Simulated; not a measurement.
Starting structure of a cell relaxation (symmetry kept):

```
CELL_PARAMETERS angstrom
2.71842 1.56948 4.54837
-2.71842 1.56948 4.54837
0.00000 -3.13896 4.54837
ATOMIC_POSITIONS crystal
In 0.50000 0.50000 0.50000
In 0.00000 0.00000 0.00000
Ni 0.50000 0.00000 0.00000
Ni 0.00000 0.50000 0.00000
Ni 0.00000 0.00000 0.50000
S 0.72369 0.72369 0.72369
S 0.27631 0.27631 0.27631
```

Level of theory: DFT PBE+D3(BJ), scalar-relativistic, plane waves, PAW.

Cutoff 420 eV; k points 12×12×12 on the computed 7-atom cell (Γ-centred); Gaussian smearing, width 0.10 eV; no spin polarisation.

What does it relax to?

The volume falls by 0.77 Å³/atom to 15.86 Å³/atom, and the energy falls by 8.9 meV/atom. Final structure:
```cif
data_structure
_symmetry_space_group_name_H-M 'P 1'
_symmetry_Int_Tables_number 1
_cell_length_a 5.4328
_cell_length_b 5.4328
_cell_length_c 5.4328
_cell_angle_alpha 59.082
_cell_angle_beta 59.082
_cell_angle_gamma 59.082
_cell_volume 111.01
loop_
_atom_site_label
_atom_site_type_symbol
_atom_site_fract_x
_atom_site_fract_y
_atom_site_fract_z
_atom_site_occupancy
In1 In 0.50000 0.50000 0.50000 1
In2 In 0.00000 0.00000 0.00000 1
Ni1 Ni 0.50000 0.00000 0.00000 1
Ni2 Ni 0.00000 0.50000 0.00000 1
Ni3 Ni 0.00000 0.00000 0.50000 1
S1 S 0.72077 0.72077 0.72077 1
S2 S 0.27923 0.27923 0.27923 1
```

Cost: 1 run of about 11 core-minutes, on Arm Neoverse V1 (shared hosts).